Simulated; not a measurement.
**Random displacements in Ta$_{3}$Ru**

The calculation used DFT PBEsol, scalar-relativistic, plane waves, PAW. Cutoff 420 eV, Γ-centred 18×18×6 k-points, Gaussian smearing of 0.15 eV. Spin–orbit coupling is left out, which can shift energies with elements as heavy as these. No spin polarisation. Energies are free energies at this smearing, counted from the undisturbed cell; pressure is positive in compression.

The undisturbed cell (relaxed at this level; it needn't be the usual structure):

```
CELL_PARAMETERS angstrom
1.63462 -2.31805 0.00000
1.63462 2.31805 0.00000
0.00000 0.00000 8.74577
ATOMIC_POSITIONS crystal
Ta 0.50000 0.50000 0.76355
Ta 0.00000 0.00000 0.50000
Ta 0.50000 0.50000 0.23645
Ru 0.00000 0.00000 0.00000
```

The atoms are displaced (Å, in the unstrained cell):

```csv
atom,ux,uy,uz
Ta1,0.041,0.075,-0.011
Ta2,-0.326,-0.367,0.280
Ta3,-0.191,0.042,-0.422
Ru4,0.477,0.250,0.154
```

Strain (Voigt, engineering shear): (0.0282, -0.0477, -0.0503, 0.0340, -0.0638, -0.0556).

Question: What are the energy change, the stress and the forces?

Answer: ΔE = 2842.5 meV/atom; stress (xx, yy, zz, yz, xz, xy; compression positive) (93.71, 51.43, 159.45, -20.52, 72.04, -9.93) GPa.
| atom | Fx (eV/Å) | Fy | Fz |
| --- | --- | --- | --- |
| Ta1 | 0.33 | -1.26 | 2.67 |
| Ta2 | 0.83 | 1.43 | -5.80 |
| Ta3 | 23.00 | -4.59 | 36.92 |
| Ru4 | -24.17 | 4.42 | -33.79 |

Cost: one of the runs behind this, the PBEsol single point (4 atoms in its input), took 40 s (wall time) on one thread of Intel Xeon Platinum 8488C (Sapphire Rapids), with a peak memory of 0.78 GiB. Command: `dft run input.yaml --threads 1 --pin off --max-ram 2560MiB --backend cpu --events-out ev --progress --plain --runs-dir out`. The host was shared, and the program was a development build.
